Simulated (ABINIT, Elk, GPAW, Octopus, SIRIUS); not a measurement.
One calculation of CsAu, 5 ways

```xyz
2
Lattice="4.2580 0.0000 0.0000 0.0000 4.2580 0.0000 0.0000 0.0000 4.2580" Properties=species:S:1:pos:R:3 pbc="T T T"
Au    0.0000    0.0000    0.0000
Cs    2.1290    2.1290    2.1290
```

Alike in all runs: task single point; functional PBEsol; k mesh 6 × 6 × 6; occupations fermi-dirac, width 0.05 eV; no spin polarisation; no spin-orbit coupling. Pressure is positive in compression and, in plane waves, holds the error of the finite cutoff.

```json
{"program and potentials": "SIRIUS, PseudoDojo 0.4.1 PBEsol standard (scalar relativistic)", "plane-wave cutoff (eV)": "1054", "notes": "14 valence electrons an atom on average", "band gap (eV)": "0.90", "pressure (GPa)": "-0.89"}
{"program and potentials": "ABINIT, PseudoDojo NC SR PBEsol v0.4.1 standard", "plane-wave cutoff (eV)": "1034", "notes": "14 valence electrons an atom on average", "band gap (eV)": "0.90", "pressure (GPa)": "-0.89"}
{"program and potentials": "GPAW, PAW data sets generated for this functional", "plane-wave cutoff (eV)": "600", "notes": "10 valence electrons an atom on average", "band gap (eV)": "0.83", "pressure (GPa)": "-0.73"}
{"program and potentials": "Elk, all-electron APW+lo, large basis", "plane-wave cutoff (eV)": "-", "notes": "-", "band gap (eV)": "0.90", "pressure (GPa)": "-"}
{"program and potentials": "Octopus, pseudodojo_pbesol (PseudoDojo 0.4, PBEsol)", "plane-wave cutoff (eV)": "-", "notes": "14 valence electrons an atom on average", "band gap (eV)": "0.90", "pressure (GPa)": "-"}
```

The band gap spans 0.83 (GPAW, PAW data sets generated for this functional) to 0.90 eV (Elk, all-electron APW+lo, large basis), with all-electron results at 0.90. The pressure spans -0.89 (ABINIT, PseudoDojo NC SR PBEsol v0.4.1 standard) to -0.73 GPa (GPAW, PAW data sets generated for this functional).

The functional is the same throughout but for its coding, so the spread measures potentials, basis and numerics; runs on potential files found faulty are left out.

Wall times with 2 atoms in the input: PBEsol single point in GPAW, 44 s on one thread. The hosts were shared with other jobs, which can slow a run.
